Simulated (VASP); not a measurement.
A run of VASP 6.6.1 is set up as follows.

File INCAR:

```
SYSTEM = TiRh
  ALGO = Normal
  EDIFF = 1E-7
  ENCUT = 520
  GGA = PE
  ISIF = 2
  ISMEAR = -1
  LASPH = .True.
  LCHARG = .False.
  LREAL = .False.
  LWAVE = .False.
  NBANDS = 20
  NELM = 60
  PREC = Accurate
  SIGMA = 0.05
```

Contents of KPOINTS:

```
k-points
0
Gamma
  9 9 8
  0 0 0
```

File POSCAR:

```
TiRh
1.0
    2.9880000000      0.0000000000      0.0000000000
    0.0000000000      2.9880000000      0.0000000000
    0.0000000000      0.0000000000      3.3500000000
Rh Ti
1 1
Direct
    0.0000000000      0.0000000000      0.0000000000
    0.5000000000      0.5000000000      0.5000000000
```

Potentials or basis: VASP PAW PBE potentials, release 64 (Rh_pv, Ti_sv).

Command:

```console
$ cat potpaw_PBE.64/Rh_pv/POTCAR potpaw_PBE.64/Ti_sv/POTCAR > POTCAR
$ mpirun -np 1 vasp_std > vasp.out
```

Q: What does it give for the band gap on the k mesh?

A: None (metal or under the smearing width).

Q: Estimate the pressure.

A: 0.5 GPa.

Stress tensor (GPa, compression positive):
```
-0.44  0.00  0.00
 0.00 -0.44  0.00
 0.00  0.00  2.35
```

Run time: the PBE single point behind this (2 atoms in its input) took 25 s of wall time on one MPI rank of Intel Xeon Platinum 8488C (Sapphire Rapids). The host was shared with other jobs, which can slow a run.
